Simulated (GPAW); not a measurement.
# Si (Fd-3m) in GPAW: notebook, part 2 of 2

GPAW 26.7.0. The steps go on from the part before.

## 6. Relaxation of the atoms, PBE

run.py reads:

```python
from ase.io import read, write
from ase.optimize import BFGS
from gpaw import GPAW, PW

atoms = read('POSCAR')

calc = GPAW(mode=PW(600),
            xc='PBE',
            kpts={'size': (8, 8, 8), 'gamma': True},
            occupations={'name': 'fermi-dirac', 'width': 0.05},
            nbands=11,
            convergence={'density': 1e-05, 'forces': 0.0001},
            maxiter=150,
            txt='gpaw.txt')
atoms.calc = calc
opt = BFGS(atoms, trajectory='relax.traj', logfile='-')
done = opt.run(fmax=0.02, steps=60)
calc.write('gs.gpw')
write('result.traj', atoms)
print('Converged:', done)
print('Cell:', atoms.cell.cellpar().round(4))
print('Volume:', round(atoms.get_volume(), 4))
print(atoms.get_scaled_positions().round(5))
```

POSCAR reads:

```
Si
1.0
    0.0000000000      2.7218511865      2.7218511865
    2.7218511865      0.0000000000      2.7218511865
    2.7218511865      2.7218511865      0.0000000000
Si
2
Direct
    0.5000000000      0.5000000000      0.5000000000
    0.7500000000      0.7500000000      0.7500000000
```

Potentials or basis: GPAW PAW data sets (gpaw-data 1.2.1), pw.

Started as:

```console
OMP_NUM_THREADS=1 python run.py
```

gpaw.txt:

```text
__  _  _
 | _ |_)|_||  |
 |__||  | ||/\| - 26.7.0

Input parameters:
  mode=PW(ecut=600.0),
  convergence={'density': 1e-05, 'forces': 0.0001},
  kpts=MonkhorstPack(size=(8, 8, 8), gamma=True),
  maxiter=150,
  nbands=11,
  occupations=Occupations(name='fermi-dirac', width=0.05),
  xc=XC(name='PBE')

Diagonalizing LCAO Hamiltonian
Converting LCAO to pw mode

           Si

       Si

Atoms  # Å, Bohr magnetons
|   | symbol |        x |        y |        z |    initial magnetic moments |
|---|--------|----------|----------|----------|-----------------------------|
| 0 |     Si | 2.721851 | 2.721851 | 2.721851 | ( 0.0000,  0.0000,  0.0000) |
| 1 |     Si | 4.082777 | 4.082777 | 4.082777 | ( 0.0000,  0.0000,  0.0000) |

Unit cell  # Å
| periodic |        x |        y |        z |  lengths |    angles |
|----------|----------|----------|----------|----------|-----------|
|      yes | 0.000000 | 2.721851 | 2.721851 | 3.849279 | 60.000000 |
|      yes | 2.721851 | 0.000000 | 2.721851 | 3.849279 | 60.000000 |
|      yes | 2.721851 | 2.721851 | 0.000000 | 3.849279 | 60.000000 |

Number of symmetries: 24
Symmetry operations  # r_c * U_cc + t_c -> r_c
|    | kind |            matrix            |
|----|------|------------------------------|
|  0 |  E   |  1, 0, 0,  0, 1, 0,  0, 0, 1 |
|  1 |  σ   |  1, 0, 0,  0, 0, 1,  0, 1, 0 |
|  2 |  σ   |  1, 0,-1,  0, 1,-1,  0, 0,-1 |
|  3 |  C3  |  1, 0,-1,  0, 0,-1,  0, 1,-1 |
|  4 |  C3  |  1,-1, 0,  0,-1, 1,  0,-1, 0 |
|  5 |  σ   |  1,-1, 0,  0,-1, 0,  0,-1, 1 |
|  6 |  σ   |  0, 1, 0,  1, 0, 0,  0, 0, 1 |
|  7 |  C3  |  0, 1, 0,  0, 0, 1,  1, 0, 0 |
|  8 |  C2  |  0, 1,-1,  1, 0,-1,  0, 0,-1 |
[... 121 lines left out ...]
- Maximum integral of absolute [eigenst]ate change: 4e-08 eV^2 / valence electron
maximum number of iterations: 150

SCF iterations
|iter     | |      energy | eigst |  dens |force |
|---------|-|-------------|-------|-------|------|
|iter:   1| |  -10.885282 | -0.08 |       |      |
|iter:   2| |  -10.876150 | -2.53 | -0.81 |      |
|iter:   3| |  -10.792615 | -2.25 | -0.84 |      |
|iter:   4| |  -10.792378 | -3.17 | -1.45 |      |
|iter:   5| |  -10.792504c| -5.06 | -2.34 |      |
|iter:   6| |  -10.792511c| -6.66 | -3.27 |      |
|iter:   7| |  -10.792513c| -7.57c| -3.70 |      |
|iter:   8| |  -10.792513c| -8.29c| -4.88 |      |
|iter:   9| |  -10.792513c| -8.79c| -5.33c|      |
|iter:  10| |  -10.792513c| -9.98c| -6.45c|-16.21c|

Converged in 10 steps
Energy contributions relative to reference atoms: (reference = -15772.688500)

Energy contributions:
  Kinetic:          14.853067
  Coulomb:         -13.098545
  Zero:             -0.024584
  External:          0.000000
  Xc:              -12.522438
  Entropy:          -0.000026
  Spinorbit:         0.000000
  ----------------------------
  Free energy:     -10.792526
  Extrapolated:    -10.792513

dipole moment: (3.535123, 3.535123, 3.535123)  # |e|*Ang

Fermi level: 5.537
Eigenvalues  # (at kpt = [0.000, 0.000, 0.000])
| band index |      eig [eV] | occ [0-2] |
|------------|---------------|-----------|
|          0 |        -6.671 |     2.000 |
|          1 |         5.245 |     1.994 |
|          2 |         5.245 |     1.994 |
|          3 |         5.245 |     1.994 |
|          4 |         7.800 |     0.000 |
|          5 |         7.800 |     0.000 |
|          6 |         7.800 |     0.000 |
|          7 |         8.524 |     0.000 |
|          8 |        12.959 |     0.000 |
|          9 |        12.959 |     0.000 |
|         10 |        13.200 |     0.000 |

Gap: 0.624 eV
Transition (v -> c):
  (s=0, k=0, n=3, [0.00, 0.00, 0.00]) -> (s=0, k=12, n=4, [0.38, 0.38, 0.00])
Direct/indirect transitions are different
Direct gap: 2.555 eV
Transition at: (s=0, k=0, n=3, [0.00, 0.00, 0.00])

Forces  # eV/Ang
|       x |        y |       z |
|---------|----------|---------|
| 0.00000 |  0.00000 | 0.00000 |  # Si   0
| 0.00000 | -0.00000 | 0.00000 |  # Si   1

# Writing to gs.gpw (mode='')
```

stdout:

```text
Step          Energy          fmax
BFGS:    0      -10.792526        0.000000
Converged: True
Cell: [ 3.8493  3.8493  3.8493 60.     60.     60.    ]
Volume: 40.3295
[[0.5  0.5  0.5 ]
 [0.75 0.75 0.75]]
```

Hardware: 1 thread of Arm Neoverse V1, shared host.

Results:

| Property | Result |
| --- | --- |
| Free energy | -10.7925 eV |
| Band gap on the k mesh | 0.62 eV, indirect (least direct gap 2.56 eV) |

Final structure:
```
CELL_PARAMETERS angstrom
0.00000 2.72185 2.72185
2.72185 0.00000 2.72185
2.72185 2.72185 0.00000
ATOMIC_POSITIONS crystal
Si 0.50000 0.50000 0.50000
Si 0.75000 0.75000 0.75000
```

Caveat: the density grid can change from cell to cell, which puts small steps into energies and stress; the relaxation stopped at its first step, so nothing moved; the real-space grid changes only in steps as the cell moves.

## 7. Summary

| task | level | potentials or basis | cell | eigensolver | gap on the mesh (eV) | pressure (GPa) | relaxed volume (Å³/atom) |
| --- | --- | --- | --- | --- | --- | --- | --- |
| relaxation of cell and atoms | RPBE | the program's PAW data sets (release 1.2.1) made for this functional, pw | relaxed | - | 0.74 | 0.1 | 20.86 |
| relaxation of cell and atoms | revPBE | the program's PAW data sets (release 1.2.1) made for this functional, pw | relaxed | - | 0.72 | 0.1 | 20.77 |
| relaxation of cell and atoms | BLYP | PAW data sets generated in the run's folder for this functional, pw | relaxed | davidson | 0.91 | 0.0 | 21.19 |
| relaxation of cell and atoms | r2SCAN | GPAW PAW data sets (gpaw-data 1.2.1), pw | relaxed | - | 0.82 | 0.0 | 20.23 |
| relaxation of the atoms | PBE | GPAW PAW data sets (gpaw-data 1.2.1), pw | atoms relaxed | - | 0.62 | - | - |

Alike in all rows: no spin polarisation; k mesh 8 × 8 × 8; cutoff (eV) 600; smearing fermi-dirac 0.05 eV.

Caveats: the real-space grid changes only in steps as the cell moves; the PAW data sets were made with another functional, which shifts forces and pressure a little (some runs); the density grid can change from cell to cell, which puts small steps into energies and stress (some runs); the relaxation stopped at its first step, so nothing moved (some runs).

Total energies depend on the potentials used, so only differences within one code and one set of settings carry meaning.
